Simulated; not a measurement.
## Al3Pd: the effect of functional

The system is Al3Pd.

```
Pd Al
1.0
     3.99885    0.00000    0.00000
     0.00000    3.99885    0.00000
     0.00000    0.00000    3.99885
Pd Al
1 3
Cartesian
  0.0000 0.0000 0.0000
  1.9994 1.9994 0.0000
  1.9994 0.0000 1.9994
  0.0000 1.9994 1.9994
```

The cell comes from a database or a generator and needn't be the stable form of this composition.

The cell isn't the ideal one: volume scaled by 1.04.

Alike in all runs:

* Program: an electronic-structure code
* Task: single point
* Potentials or basis: built-in PAW
* k mesh: 7 × 7 × 7
* Occupations: fermi-dirac, width 0.05 eV
* Spin: no spin polarisation

Task: One run gave: pressure -2.7 GPa. Which functional did it use?
A. PBE
B. r2SCAN
C. LDA

Result: A.

| functional | cutoff | pressure (GPa) |
| --- | --- | --- |
| LDA | 420 eV (not typed: the program's choice for these potentials) | -8.4 |
| r2SCAN | 500 eV (not typed: the program's choice for these potentials) | -5.9 |
| PBE | 420 eV (not typed: the program's choice for these potentials) | -2.7 |

Caveats: the PAW data sets come from PBE, with cores solved anew for the run's functional, which leaves a small shift of forces and pressure (some runs).

Wall time of the runs with 4 atoms in the input: PBE single point, 0.99 s; LDA single point, 1 s; r2SCAN single point, 2.9 s. They ran on 2 threads of Arm Neoverse V1. This isn't a like-for-like benchmark. The hosts were shared with other jobs. The program was a development build.
